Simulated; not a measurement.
Stiffness of compounds in space group Fd-3m

Computed with DFT, r2SCAN, all-electron LAPW, scalar-relativistic.

All compounds have space group Fd-3m with 2 atoms in the primitive cell. V0, B0 and B0′ come from third-order Birch–Murnaghan fits to pressures at five volumes, with shape and internal coordinates held; prototypes and MP cells needn't be known phases. No run is spin-polarised.

No spin–orbit coupling, which matters for the heavy atoms here.

Ge: Ge 8b (0.000 0.000 0.500); MP-relaxed cell mp-32; 11×11×11 mesh, smearing 0.05 eV; no spin
C: C 8b (0.000 0.000 0.500); MP-relaxed cell mp-66; 14×14×14 mesh, smearing 0.03 eV; no spin
Si: Si 8a (0.250 0.250 0.250); MP-relaxed cell mp-149; 10×10×10 mesh, smearing 0.02 eV; no spin
Sn: Sn 8a (0.500 0.000 0.500); MP-relaxed cell mp-117; 9×9×9 mesh, smearing 0.08 eV; no spin

```tsv
compound	V0 (Å³/atom)	B0 (GPa)	B0′
Ge	22.86	71	4.9
C	?	?	3.7
Si	?	97	4.2
Sn	35.42	43	4.9
```

(1) Give the missing entry: row "Si", column "V0 (Å³/atom)".

(2) What belongs in the row "C", column "B0 (GPa)"?

(3) Give the missing entry: row "C", column "V0 (Å³/atom)".

Answers

(1) 20.17.

(2) 451.

(3) 5.64.

Cost: 20 timed runs behind this (inputs of 2 atoms) needed 5.7 to 27 s of wall time each (median 11 s), on one thread of Arm Neoverse V1 (where recorded). Launch command of the longest: `dft run input.yaml --threads 1 --pin off --max-ram 2048MiB --backend cpu --events-out ev --progress --plain --runs-dir out`. Some hosts were shared, and the program was a development build.
